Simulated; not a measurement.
# IrRu: reference runs

How does IrRu come out in PBE? The cell is run as given.

Everything below comes from runs of the program. Logs are shortened: lines on timing, memory, paths and dates and some standing lists are left out, and cuts for length are marked.

## Step 1: The cell of the first run

The cell holds a slab with vacuum, 6 atoms: a = 2.725 Å, b = 2.725 Å, c = 25.827 Å, α = 90.00°, β = 90.00°, γ = 120.00°.

## Step 2: Single point, PBE (the (0 0 1) slab of IrRu, cut from the database cell, not relaxed)

input.yaml

```yaml
crystal:
  lattice:
    - [2.724911084, 0.0, 0.0]
    - [-1.362455542, 2.3598422218, 0.0]
    - [0.0, 0.0, 25.8267441115]
  atoms:
    - { symbol: Ir, position: [0.0, 0.0, 0.2903966511] }
    - { symbol: Ru, position: [0.66666667, 0.33333334, 0.3742379907] }
    - { symbol: Ir, position: [0.0, 0.0, 0.4580793302] }
    - { symbol: Ru, position: [0.66666667, 0.33333334, 0.5419206698] }
    - { symbol: Ir, position: [0.0, 0.0, 0.6257620093] }
    - { symbol: Ru, position: [0.66666667, 0.33333334, 0.7096033489] }
hamiltonian:
  xc: pbe
  pseudopotentials: { kind: paw }
kpoints:
  mp_grid: { grid: [11, 11, 1] }
scf:
  occupations: { method: fermi_dirac, width: 0.05 }
output:
  forces: true
  eigenvalues: true
efield:
  axis: 3
  dipole_correction: true
  ramp_width: 0.04
```

Potentials or basis: built-in PAW.

Launch:

```console
dft run input.yaml --threads 4 --pin off --max-ram 11264MiB --backend cpu --events-out ev --progress --plain --runs-dir out
```

The program printed:

```text
Warning: RAYON_NUM_THREADS=4 ignored (pool sized by the plan → 4); use --threads N
Engine: dft, aarch64-unknown-linux-gnu
Pseudopotentials: kind: paw
Pseudopotential: Ir, paw, valence charge 17, recommended cutoff 420 eV (normal), Ir.paw
Pseudopotential: Ru, paw, valence charge 16, recommended cutoff 420 eV (normal), Ru.paw
Functional definition: PBE
  parameter kappa = 0.804
  parameter beta = 0.06672455060314922
  exchange = pbe_x(kappa = kappa, mu = beta*pi^2/3)
  correlation = pbe_c(beta = beta)
Crystal: 6 atoms, lattice volume = 166.075 Å³
Basis set: ecut = 420 eV, 3285 PW (Γ), exchange–correlation on 40×40×360 points (8 copies of the dense FFT grid, shifted against one another)
Bands: 60, of which v1, the nominal top of the filled ones, is band 50 counted from 1 (49 counted from 0)
Symmetry: 6 space group operations
Space group: P3m1 (ITA 156), of the structure as read, at distance tolerance 5.5e-5 Å
k-points: 16 of 121 (time reversal used)
Non-local potential: Ir, projectors of the file, l = 0: 3, l = 1: 2, l = 2: 2, l = 3: 1
Non-local potential: Ru, projectors of the file, l = 0: 3, l = 1: 2, l = 2: 2, l = 3: 1
PAW form: soft (Blöchl's): semilocal exchange-correlation on the pseudo side does not see the compensation charge
PAW one-centre angular grid: Ir, 590 points (default); XC on 64 Gauss nodes
PAW one-centre angular grid: Ru, 590 points (default); XC on 64 Gauss nodes
Initial density: superposition of atomic densities (neutral atoms: chi_scale 0, normalization atom), corrected by the library's trained network
Initial wavefunctions: pseudopotential atomic-orbital guess
Functional: x = pbe(κ = 0.804, μ = 0.2195149727645171), c = pbe(β = 0.06672455060314922)
[... 10 lines left out ...]
SCF iter   9: F=-53440.208667 eV  HF=-53440.208667 eV  |F-HF|=1.65e-8  |Δ(HF+E_count)|=   2.08e-7  Δρ=1.96e-6  dr2=1.07e-8  ethr=1.01e-10  p=0.005 e·Å  D=5.47e-3 V/Å  ΔV_dip=-0.14 eV  dr2_dipole=4.24e-9  V_vac-E_F(+/−)=5.21/5.35 eV  ⟨swp⟩=10.1  Hψ=3993  notcnv=0
SCF 1 converged in 9 iterations: F = -53440.208667 eV  dr2 = 1.07e-8
SCF converged after 9 iterations
Free energy (F): -53440.208667 eV
Harris-Foulkes:  -53440.208667 eV  (|F-HF|=1.65e-8)
Internal energy: -53440.153524 eV  (E = F + TS)
E sigma→0 (E₀):  -53440.181096 eV
Entropy (-TS):   -0.055142 eV (-9.190 meV/atom)
Fermi energy:    9.800418 eV
Dipole field:    D = 0.005375 V/Å  (p = 0.004933 e·Å, saw-weighted, corrected)
Work function:   Φ+ = 5.2104 eV   Φ− = 5.3492 eV
Levels:          The Fermi level and band energies are counted from a zero that moves with the ramp; work functions are not
--- Per-component energies (eV) ---
  E_band       = -1873.553958
  E_kinetic    = 3404.219254
  E_local      = -156292.298671  (includes V_loc(G=0)·N_el)
  E_nonlocal   = 1249.057089
  E_hartree    = 76369.598712
  E_xc         = -1371.810333
  E_vxc        = -1612.832018  (∫ρ·V_xc dr)
  E_paw        = -38052.576713  (= ΣΔE_a)
  E_vpaw       = -1360.903929  (= ΣTr[D̂ρ^β])
  E_aug_tail   = -0.000367  (compensation charges beyond the density's cutoff)
  E_efield     = 0.000013  (sawtooth field / dipole correction)
  E_vefield    = 0.017484  (∫n·V_field dr)
  E_ewald      = 61253.657492
  E_smearing   = -0.055142  (= −TS)
  E_closure    = -0.000000  (closes the sum)
  Σ components = -53440.208667   (vs F -53440.208667, Δ=0.00e0)
--- Forces (eV/Å), atoms counted from 1 ---
  atom   1  Ir     0.00000000    -0.00000000     0.24373719
  atom   2  Ru    -0.00000000     0.00000000    -0.34712816
  atom   3  Ir    -0.00000000    -0.00000000    -0.06124563
  atom   4  Ru     0.00000000     0.00000000    -0.02634396
  atom   5  Ir     0.00000000    -0.00000000     0.49654348
  atom   6  Ru    -0.00000000     0.00000000    -0.30553629
  max |Σ_I F_I| component: 2.66e-5 eV/Å
--- Band table (eV; the first three rows and the last of 16) ---
  k-point 0: bands = ["-83.1613", "-83.1331", "-82.5797", "-63.4994", "-63.4231", "-62.9660", "-40.0604", "-40.0297", "-39.7529", "-39.7529", "-39.7040", "-39.7040", "-39.3868", "-39.1837", "-39.1837", "-33.5343", "-33.4873", "-33.0860", "-33.0860", "-32.9969", "-32.9969", "-32.9835", "-32.5499", "-32.5499", "0.0214", "0.6371", "1.5179", "2.8830", "3.2211", "3.8607", "5.9762", "5.9762", "6.1081", "6.1081", "6.1844", "6.4810", "6.6512", "6.6512", "6.6961", "6.8874", "6.8874", "7.1136", "7.1808", "7.1808", "7.6331", "7.6331", "8.2083", "8.2083", "8.2812", "8.8980", "8.8980", "9.5959", "9.5959", "9.8613", "10.2343", "10.2343", "10.3670", "10.4886", "10.4886", "10.5729"]
  k-point 1: bands = ["-83.1580", "-83.1298", "-82.5764", "-63.4918", "-63.4154", "-62.9584", "-40.0533", "-40.0233", "-39.8003", "-39.7642", "-39.7515", "-39.7153", "-39.3804", "-39.2306", "-39.1949", "-33.5266", "-33.4807", "-33.1419", "-33.0992", "-33.0530", "-33.0102", "-32.9762", "-32.6054", "-32.5630", "0.3403", "0.9512", "1.8376", "3.1189", "3.4753", "4.0977", "5.6878", "5.8111", "6.0805", "6.1450", "6.2098", "6.3526", "6.5035", "6.6068", "6.7196", "6.8507", "6.9399", "7.0760", "7.2937", "7.3451", "7.4391", "7.7209", "7.9376", "8.1360", "8.2135", "8.7074", "8.8438", "9.0845", "9.3397", "9.5430", "9.8696", "10.2175", "10.5465", "10.6362", "10.7157", "11.6060"]
  k-point 2: bands = ["-83.1492", "-83.1209", "-82.5676", "-63.4712", "-63.3948", "-62.9380", "-40.0345", "-40.0059", "-39.9263", "-39.8777", "-39.7946", "-39.7457", "-39.3652", "-39.3533", "-39.2250", "-33.5061", "-33.4630", "-33.2901", "-33.2015", "-33.1345", "-33.0455", "-32.9567", "-32.7528", "-32.5980", "1.1985", "1.7634", "2.6429", "3.6420", "4.0310", "4.4939", "5.1741", "5.3399", "5.5162", "5.7810", "5.9050", "6.2843", "6.4133", "6.6937", "6.8149", "6.9465", "7.1739", "7.2424", "7.2925", "7.3992", "7.6692", "7.7514", "7.8842", "8.0382", "8.2642", "8.5838", "8.7612", "8.9662", "9.3995", "9.4937", "10.1664", "10.3752", "10.6228", "10.8014", "11.6556", "13.0349"]
  k-point 15: bands = ["-83.1149", "-83.0867", "-82.5335", "-63.3912", "-63.3148", "-62.8587", "-40.2127", "-40.1645", "-40.1007", "-40.0524", "-39.9634", "-39.9364", "-39.6386", "-39.5281", "-39.2968", "-33.6263", "-33.5383", "-33.4943", "-33.4319", "-33.4061", "-33.3902", "-33.0870", "-32.9559", "-32.8808", "3.6206", "3.8920", "4.1474", "4.3502", "4.5315", "4.6319", "4.7917", "4.9417", "5.0976", "5.3675", "5.5115", "5.9151", "5.9293", "6.6677", "6.7225", "6.7911", "7.1143", "7.5147", "7.8976", "7.9878", "8.1607", "8.4979", "9.3993", "9.9329", "10.0764", "10.2332", "10.3358", "10.5083", "10.6212", "10.6939", "14.7098", "15.4291", "15.8235", "16.3340", "16.4336", "16.8620"]
```

Wall time 4.1 s (4 threads of Arm Neoverse V2, shared host); peak memory 0.55 GiB.

What came out:

```
Free energy                     : -53440.2087 eV
Largest force                   : 0.497 eV/Å
Band gap on the k mesh          : none (metal or under the smearing width)
Work function of the upper face : 5.21 eV
Work function of the lower face : 5.35 eV
Dipole across the slab          : 0.005 e·Å
```

Forces in eV/Å, atoms in the order of the input:
```
Ir   0.000  0.000  0.244
Ru   0.000  0.000 -0.347
Ir   0.000  0.000 -0.061
Ru   0.000  0.000 -0.026
Ir   0.000  0.000  0.497
Ru   0.000  0.000 -0.306
```
